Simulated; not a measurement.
## Hg3S2F2: ³³S NMR of the central transition

Cell: a computed structure from the Materials Project (it need not be an observed phase), atoms as given.

Space group I2_13 (No. 199); a = 8.1908 Å.

| site | Wyckoff | site symmetry | x | y | z |
| --- | --- | --- | --- | --- | --- |
| Hg | 12b | 2.. | 0.0000 | 0.7500 | 0.1710 |
| S | 8a | .3. | 0.2110 | 0.7110 | 0.7890 |
| F | 8a | .3. | 0.9681 | 0.4681 | 0.0319 |

One atom of each set is listed; the run and its k-mesh use a cell of 14 atoms with edges of 7.09, 7.09, 7.09 Å.

The numbers come from a DFT calculation (PBE, plane waves and PAW, scalar-relativistic, 420 eV cutoff, Γ-centred 4×4×4 k-points, Fermi–Dirac smearing 0.02 eV).

³³S has I = 3/2 and Q = -69.40 mb (Pyykkö 2018); at 14.1 T its Larmor frequency is ν₀ = 46.1 MHz. Only the quadrupole interaction is simulated: positions count from each site's isotropic chemical shift, and shift anisotropy, dipolar and J coupling are left out.

Q: Give C_Q, η, the quadrupolar product P_Q = |C_Q|(1 + η²/3)^½, the second-order isotropic shift and the breadth of the pattern (static powder) for each S site.

A: 

```csv
site,first shell,C_Q (MHz),η,P_Q (MHz),δ_QIS (ppm),breadth (kHz)
S,3 Hg at 2.41 Å,5.05,0.00,5.05,-299,71.9
```

δ_QIS = −(ν_Q²/30ν₀²)[I(I+1) − 3/4](1 + η²/3) × 10⁶ ppm with ν_Q = 3|C_Q|/[2I(2I−1)]; it falls as 1/B₀² in ppm, and the breadth as 1/B₀ in kHz.

An axis of threefold or higher order runs through S, so V_zz lies along it and η is zero.

Without spin–orbit coupling the gradients at and beside Hg can be off by some per cent, at some sites by more.

Timing: the run behind this (14 atoms in its input) took 14 s (wall time) on one thread of Intel Xeon Platinum 8488C (Sapphire Rapids). The command was `dft run input.yaml --threads 1 --pin off --max-ram 2560MiB --backend cpu --events-out ev --progress --plain --runs-dir out`. The host was shared, so the time is rough. The program was a development build.
